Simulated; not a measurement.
Input for the program (plane-wave DFT), ZrH2:

```yaml
crystal:
  lattice:
    - [0.0, 2.409225, 2.409225]
    - [2.409225, 0.0, 2.409225]
    - [2.409225, 2.409225, 0.0]
  atoms:
    - { symbol: Zr, position: [0.0, 0.0, 0.0] }
    - { symbol: H, position: [0.75, 0.75, 0.75] }
    - { symbol: H, position: [0.25, 0.25, 0.25] }
basis:
  ecutwfc: 300
kpoints:
  mp_grid: { grid: [2, 2, 2] }
hamiltonian:
  xc: pbe
scf:
  occupations: { method: tetrahedron }
output:
  forces: true
  stress: true
  eigenvalues: true
  optics: { e_range: [0, 10], sigma: 0.2 }
```

Command:

```bash
dft run input.yaml --threads 1 --pin off --max-ram 1331MiB --backend cpu --events-out ev --progress --plain --runs-dir out
```

From the log (HF is the Harris–Foulkes energy, dr2 the density residual in eV):

```text
Warning: output.forces, output.stress, relax.cell or npt_langevin: where a Kohn–Sham band that disperses or a degenerate level is filled in part under the method tetrahedron, the forces or the stress that this run publishes need not agree with its energy (scf.occupations.method in the input reference, under Limitations); prefer a smearing scheme for the forces or the stress
Warning: basis.ecutwfc = 300 eV is below the records' recommended 420 eV, and the density's cutoff is lower with it unless basis.ecutrho_ratio is high enough to keep the records' density cutoff: compare with a run at a higher cutoff
band count auto-derived: 14 (N_el = 14.0; filled up to band 7; 11 by the electrons, moments and atoms)
Pseudopotential: Zr, paw, valence charge 12, recommended cutoff 420 eV (normal)
Pseudopotential: H, paw, valence charge 1, recommended cutoff 420 eV (normal)
Crystal: 3 atoms, lattice volume = 27.968 Å³
Basis set: ecut = 300 eV, 331 PW (Γ), exchange–correlation on 40×40×40 points (8 copies of the dense FFT grid, shifted against one another)
Bands: 14, of which v1, the nominal top of the filled ones, is band 7 counted from 1 (6 counted from 0)
Symmetry: 48 space group operations
Space group: Fm-3m (ITA 225), of the structure as read, at distance tolerance 3.0e-5 Å
k-points: 3 of 8
Initial density: superposition of atomic densities, corrected by the library's trained network
SCF iter   1: HF=-4216.955170 eV  Δρ=1.43e-2  dr2=6.02e-2
SCF iter   2: HF=-4216.939136 eV  Δρ=8.21e-3  dr2=2.11e-2
SCF iter   3: HF=-4216.930664 eV  Δρ=8.63e-4  dr2=1.34e-4
SCF iter   4: HF=-4216.930707 eV  Δρ=2.53e-4  dr2=1.25e-5
SCF iter   5: HF=-4216.930719 eV  Δρ=1.37e-5  dr2=2.01e-8
SCF iter   6: HF=-4216.930716 eV  Δρ=1.48e-6  dr2=1.66e-10
SCF iter   7: F=-4216.930716 eV  HF=-4216.930716 eV  Δρ=9.18e-8  dr2=1.07e-12
SCF 1 converged in 7 iterations: F = -4216.930716 eV  dr2 = 1.07e-12
SCF converged after 7 iterations
Stability not checked: this state was not tested for a lower state beside it, because cold or Methfessel-Paxton smearing, or corrected tetrahedra, fill the levels in a way that the test cannot read (fill_not_monotonic; see scf.lower_state_search)
Free energy (F): -4216.930716 eV
E sigma→0 (E₀):  -4216.930716 eV
Entropy (-TS):   -0.016837 eV (-5.612 meV/atom)
Fermi energy:    12.459783 eV
--- Forces (eV/Å), atoms counted from 1 ---
  atom   1  Zr     0.00000000    -0.00000000     0.00000000
  atom   2  H     -0.00000000     0.00000000    -0.00000000
  atom   3  H     -0.00000000    -0.00000000     0.00000000
--- Stress (GPa, compression-positive) ---
        6.429280      -0.000000      -0.000000
       -0.000000       6.429280       0.000000
        0.000000      -0.000000       6.429280
  P = ⅓ Tr σ = 6.4293 GPa (64.293 kbar)
```

Settings here are deliberately varied, not converged.

Of two timed runs behind this (PBE single point; inputs of 3 atoms), the shorter needed 1.9 s of wall time and the longer 2.9 s, on one thread (processor not recorded). The program was a development build.
